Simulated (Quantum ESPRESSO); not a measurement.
HfSc under changes of volume

One of the cells (23.203 Å³/atom); the others are scaled copies at fixed shape and fractional positions:

```
Hf Sc
1.0
     3.24012    0.00000    0.00000
    -1.62006    2.80603    0.00000
     0.00000    0.00000    5.10413
Hf Sc
1 1
Direct
  0.66667 0.33333 0.50000
  0.33333 0.66667 0.00000
```

The cell comes from a database or a generator and needn't be the stable form of this composition.

```yaml
Program: Quantum ESPRESSO 7.5
Functional: PBE
Potentials_or_basis: SSSP 1.3 efficiency PBE
Cutoff: 816 eV
Density_cutoff: 3265 eV
k_mesh: 9 × 9 × 5
Occupations: fermi-dirac, width 0.05 eV
Spin: no spin polarisation
```

```tsv
volume (Å³/atom)	energy over the lowest point (meV/atom)	pressure (GPa)
21.811	22.38	5.5
22.275	9.48	3.5
22.739	2.18	1.6
23.203	0.00	0.0
23.667	?	?
24.131	9.21	-3.0
24.595	19.83	-4.3
```

Question: What does the run at 23.667 Å³/atom give?

Answer: Energy over the lowest point 2.48 meV/atom; pressure -1.6 GPa.

Worked out: A Birch-Murnaghan fit of order 3 (a polynomial in V^(-2/3)) to the other rows has its minimum at 23.18 Å³/atom with B0 = V·E''(V) = 81 GPa and B' = 3.6 at fixed shape and positions, which overstates the stiffness. It gives 2.48 meV/atom at 23.667 Å³/atom, against the run's 2.48, and -dE/dV = -1.6 GPa, against -1.6.

Energies are extrapolated to zero smearing.

Time and hardware: 7 timed runs behind this (PBE single point; inputs of 2 atoms) took 17 to 23 s of wall time each (median 20 s), on one thread of AMD EPYC 7R43 (Zen 3). Launch command: `OMP_NUM_THREADS=1 pw.x -in pw.in > pw.out`. The hosts were shared with other jobs.
